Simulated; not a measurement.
# SrCo2P2 (ThCr2Si2 type): a single-point run

Aim: a sound single-point run of SrCo2P2 (ThCr2Si2 type). The structure is shown as the input types it.

Method: Kohn-Sham DFT, with the functional, basis and potentials that each input names.

1 further run of the same task is left out (it didn't finish). Runs told in other sessions of the task aren't counted.

**What is known from experiment.**

SrCo₂P₂ is a tetragonal metal of the ThCr₂Si₂ type, space group I4/mmm, which under pressure passes into a collapsed tetragonal phase with the same space group. The measurements below were made on single crystals grown from Sn flux [1].

At room temperature and ambient pressure, single-crystal X-ray diffraction gives a = 3.7943 ± 0.0002 Å, c = 11.6119 ± 0.0010 Å and a volume of 167.17 ± 0.02 Å³ for the conventional cell of two formula units [1]. This cell includes the effects of thermal expansion and zero-point motion, which a static calculation leaves out.

In a diamond anvil cell at room temperature, the uncollapsed phase has a = 3.7412 ± 0.0008 Å and c = 11.186 ± 0.016 Å at 6.2 GPa, and a = 3.7306 ± 0.0007 Å and c = 10.776 ± 0.016 Å at 9.9 GPa [1]. Near 10 GPa the ratio c/a falls discontinuously, which marks the collapse [1]. At 12.8 GPa the collapsed phase has a = 3.8180 ± 0.0010 Å, c = 9.690 ± 0.017 Å and a cell volume of 141.3 ± 0.3 Å³ [1]. Between 9.9 and 12.8 GPa, therefore, c shortens by about 1.09 Å while a lengthens by about 0.09 Å. At 15 GPa a is 3.8217 ± 0.0016 Å [1], too close to the value at 12.8 GPa to establish a trend.

The collapsed phase orders ferromagnetically. Field-cooled magnetization rises sharply at 11.3 GPa, with an onset near 247 K, and the magnetization below the Curie temperature is highest at 13.5 GPa [1]. Electrical resistance, with the Curie temperature read from the midpoint of a shoulder in dR/dT, gives a maximum of about 260 K near 13 GPa [1]. The Curie temperature then changes little up to about 18 GPa, falls to about 160 K at 27 GPa, and drops abruptly below the base temperature of the measurement at about 30 GPa [1]. The transition is harder to locate near 27 GPa, which leaves the exact pressure of its disappearance unclear [1].

Sources

[1] "Near-room-temperature ferromagnetic ordering in the pressure-induced collapsed-tetragonal phase in SrCo2P2" (2024, arXiv:2411.05981)

This is context; the session makes no direct comparison.

## 1. Starting point

Symmetry: I4/mmm, No. 139, tetragonal system. The conventional cell has a = 3.786 Å, b = 3.786 Å, c = 11.477 Å, α = 90.00°, β = 90.00°, γ = 90.00°. Around Sr (site symmetry 4/mmm) lie 8 P at 3.21 Å and 8 Co at 3.44 Å. Around Co (site symmetry -4m2) lie 4 P at 2.19 Å. P (site symmetry 4mm) is surrounded by 4 Co at 2.19 Å and 4 Sr at 3.21 Å.

Structure file:

```
CELL_PARAMETERS angstrom
-1.89314 1.89314 5.73837
1.89314 -1.89314 5.73837
1.89314 1.89314 -5.73837
ATOMIC_POSITIONS crystal
Sr 0.00000 0.00000 0.00000
Co 0.75000 0.25000 0.50000
Co 0.25000 0.75000 0.50000
P 0.34642 0.34642 0.00000
P 0.65358 0.65358 0.00000
```

## 2. The calculation

File input.yaml:

```yaml
crystal:
  lattice:
    - [-1.8931438508, 1.8931438508, 5.7383651172]
    - [1.8931438508, -1.8931438508, 5.7383651172]
    - [1.8931438508, 1.8931438508, -5.7383651172]
  atoms:
    - { symbol: Sr, position: [0.0, 0.0, 0.0] }
    - { symbol: Co, position: [0.75, 0.25, 0.5], spin: 1.5 }
    - { symbol: Co, position: [0.25, 0.75, 0.5], spin: 1.5 }
    - { symbol: P, position: [0.3464183107, 0.3464183107, 0.0] }
    - { symbol: P, position: [0.6535816893, 0.6535816893, 0.0] }
basis:
  ecutwfc: 500
  ecutrho_ratio: 4
kpoints:
  mp_grid: { grid: [10, 10, 10] }
hamiltonian:
  xc: r2scan
  hubbard: { sites: [{ species: Co, l: d, u_eff: -5.0 }] }
scf:
  occupations: { method: gaussian, width: 0.05 }
  max_iter: 100
output:
  forces: true
  stress: true
magnetization:
  spin_polarized: true
```

Started as:

```
$ dft run input.yaml --threads 4 --pin off --max-ram 7168MiB --backend cpu --events-out ev --progress --plain --runs-dir out
```

Q: Will this input give a usable result? If not, why, and what should change?

The program finished normally, with warnings (seeded moment not kept, stability check not made). That alone doesn't make the input a sound one.

In the input, hamiltonian.hubbard.sites is [{species: Co, l: d, u_eff: -5.0}]. The U is negative: it rewards fractional occupations of the shell, where a positive U penalises them, and shifts its filled levels up and its empty ones down.

To check: delete hamiltonian.hubbard.sites.

Of two timed runs behind this (inputs of 5 atoms), the shorter took 80 s of wall time and the longer 2 min, on 4 threads of Arm Neoverse V1. The hosts were shared, and the program was a development build.
